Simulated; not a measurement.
input.yaml

```yaml
crystal:
  lattice:
    - [-0.16792272, 3.23607312, 3.05396784]
    - [2.85901056, 0.02703456, 2.85901056]
    - [3.05396784, 3.23607312, -0.16792272]
  atoms:
    - { symbol: In, position: [0.0053554276, -0.027478063, 0.0053554276] }
    - { symbol: As, position: [0.7446445724, 0.777478063, 0.7446445724] }
basis:
  ecutwfc: 420
kpoints:
  mp_grid: { grid: [10, 12, 10] }
hamiltonian:
  xc: pbe
scf:
  occupations: { method: gaussian, width: 0.1 }
output:
  forces: true
  stress: true
  eigenvalues: true
```

Run as
```bash
dft run input.yaml --threads 1 --pin off --max-ram 1331MiB --backend cpu --events-out ev --progress --plain --runs-dir out
```

Computed with DFT PBE, scalar-relativistic, plane waves, PAW.

From the run's log, abridged:

```
Pseudopotentials: kind: paw
Pseudopotential: In, paw, valence charge 13, recommended cutoff 420 eV (normal)
Pseudopotential: As, paw, valence charge 15, recommended cutoff 420 eV (normal)
Functional definition: PBE
Crystal: 2 atoms, lattice volume = 59.366 Å³
Basis set: ecut = 420 eV, 1143 PW (Γ), exchange–correlation on 60×60×60 points (8 copies of the dense FFT grid, shifted against one another)
Bands: 18, of which v1, the nominal top of the filled ones, is band 14 counted from 1 (13 counted from 0)
Symmetry: 2 space group operations
Space group: Cm (ITA 8), of the structure as read, at distance tolerance 3.9e-5 Å
k-points: 337 of 1200 (time reversal used)
Initial density: superposition of atomic densities (neutral atoms: chi_scale 0, normalization atom), corrected by the library's trained network
Initial wavefunctions: pseudopotential atomic-orbital guess
Functional: x = pbe(κ = 0.804, μ = 0.21951497), c = pbe(β = 0.06672455)
SCF iter   1: F=—  HF=-10454.257605 eV  |F-HF|=—  |Δ(HF+E_count)|=         —  Δρ=2.07e-3  dr2=5.27e-3  ethr=1.77e-3  ⟨swp⟩=5.6  Hψ=29759  notcnv=0
SCF iter   2: F=—  HF=-10454.255411 eV  |F-HF|=—  |Δ(HF+E_count)|=   2.19e-3  Δρ=8.94e-4  dr2=6.12e-4  ethr=1.88e-5  ⟨swp⟩=2.0  Hψ=11661  notcnv=0
SCF iter   3: F=—  HF=-10454.255296 eV  |F-HF|=—  |Δ(HF+E_count)|=   1.15e-4  Δρ=2.87e-4  dr2=6.40e-5  ethr=2.19e-6  ⟨swp⟩=2.0  Hψ=9099  notcnv=0
SCF iter   4: F=—  HF=-10454.255336 eV  |F-HF|=—  |Δ(HF+E_count)|=   4.02e-5  Δρ=9.54e-5  dr2=6.02e-6  ethr=2.28e-7  ⟨swp⟩=2.0  Hψ=7413  notcnv=0
SCF iter   5: F=—  HF=-10454.255343 eV  |F-HF|=—  |Δ(HF+E_count)|=   7.25e-6  Δρ=2.76e-5  dr2=5.81e-7  ethr=2.15e-8  ⟨swp⟩=2.0  Hψ=10784  notcnv=0
SCF iter   6: F=-10454.255343 eV  HF=-10454.255343 eV  |F-HF|=2.14e-8  |Δ(HF+E_count)|=   2.27e-7  Δρ=5.26e-6  dr2=1.43e-8  ethr=3.57e-10  ⟨swp⟩=6.2  Hψ=28579  notcnv=0
SCF 1 converged in 6 iterations: F = -10454.255343 eV  dr2 = 1.43e-8
SCF converged after 6 iterations
Free energy (F): -10454.255343 eV
Harris-Foulkes:  -10454.255343 eV  (|F-HF|=2.14e-8)
Internal energy: -10454.254964 eV  (E = F + TS)
E sigma→0 (E₀):  -10454.255154 eV
Entropy (-TS):   -0.000379 eV (-0.190 meV/atom)
Fermi energy:    7.305694 eV
--- Per-component energies (eV) ---
  E_band       = -334.080528
  E_kinetic    = 345.272658
  E_local      = -3372.195526  (includes V_loc(G=0)·N_el)
  E_nonlocal   = -303.453185
  E_hartree    = 1622.861790
  E_xc         = -293.900267
  E_vxc        = -177.718987  (∫ρ·V_xc dr)
  E_paw        = -5990.349140  (= ΣΔE_a)
  E_vpaw       = -71.713073  (= ΣTr[D̂ρ^β])
  E_aug_tail   = 0.000033  (compensation charges beyond the density's cutoff)
  E_ewald      = -2462.491327
  E_smearing   = -0.000379  (= −TS)
--- Forces (eV/Å), atoms counted from 1 ---
  atom   1  In     0.85701516     0.57738429     0.85701516
  atom   2  As    -0.85702574    -0.57738055    -0.85702574
--- Stress (GPa, compression-positive) ---
        1.052518       2.531375       5.071957
        2.531375      -0.386523       2.531375
        5.071957       2.531375       1.052518
  P = ⅓ Tr σ = 0.5728 GPa (5.728 kbar)
--- Band table (eV; the first three rows and the last of 337) ---
  k-point 0: bands = ["-27.9835", "-27.9804", "-27.9554", "-27.9465", "-27.9448", "-7.4318", "-7.3563", "-7.3559", "-7.2712", "-7.2706", "-4.4823", "6.0798", "6.5882", "6.7654", "7.4861", "10.1593", "11.1231", "11.6392"]
  k-point 1: bands = ["-27.9835", "-27.9804", "-27.9554", "-27.9465", "-27.9448", "-7.4339", "-7.3588", "-7.3531", "-7.2716", "-7.2700", "-4.4038", "5.0627", "6.4657", "7.3575", "7.6046", "10.3798", "11.1265", "11.8004"]
  k-point 2: bands = ["-27.9835", "-27.9804", "-27.9553", "-27.9464", "-27.9447", "-7.4417", "-7.3596", "-7.3495", "-7.2727", "-7.2678", "-4.1820", "3.7587", "6.2488", "7.1828", "8.0719", "11.0581", "11.2769", "12.1581"]
  k-point 336: bands = ["-27.9837", "-27.9803", "-27.9551", "-27.9466", "-27.9440", "-7.5234", "-7.3191", "-7.3129", "-7.2859", "-7.2525", "-2.9866", "1.2316", "5.8443", "5.9895", "7.7016", "11.1517", "11.7959", "13.6663"]
```

The calculation finished and met its thresholds.

Cost: the PBE single point behind this (2 atoms in its input) took 59 s on one thread (processor not recorded). The program was a development build.
